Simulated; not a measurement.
Runs of the program on LuN. It takes space group Fm-3m (No. 225, cubic). The conventional cell has a = 4.766 Å, b = 4.766 Å, c = 4.766 Å, α = 90.00°, β = 90.00°, γ = 90.00°. Around Lu (site symmetry m-3m) lie 6 N at 2.38 Å. N (site symmetry m-3m) is surrounded by 6 Lu at 2.38 Å.

| potentials or basis | cutoff (eV) | basis error allowed | pressure (GPa) |
| --- | --- | --- | --- |
| all-electron LAPW, scalar-relativistic | 307 | 0.001 eV/atom | -6.9 |
| all-electron LAPW, non-relativistic | 305 | 0.001 eV/atom | (a) |
| all-electron PAW datasets made for the crystal | 360 | - | -6.9 |
| all-electron LAPW, inner shells corrected to Dirac's equation | 307 | 0.001 eV/atom | -6.8 |

Alike in all rows: task band structure; level PBEsol; no spin polarisation; cell as given; k mesh 10 × 10 × 10; smearing fermi-dirac 0.05 eV.

Fill in the values left out.

(a) 4.7.

Caveats: relativity is left out, which matters for the heavier elements (some runs).

The runs don't all hold the same shells in valence.

Time and hardware: 4 timed runs behind this (PBEsol band structure; inputs of 2 atoms) needed 13 to 17 s of wall time each, on one thread of Arm Neoverse V1. The hosts were shared, so the times are rough. The program was a development build.
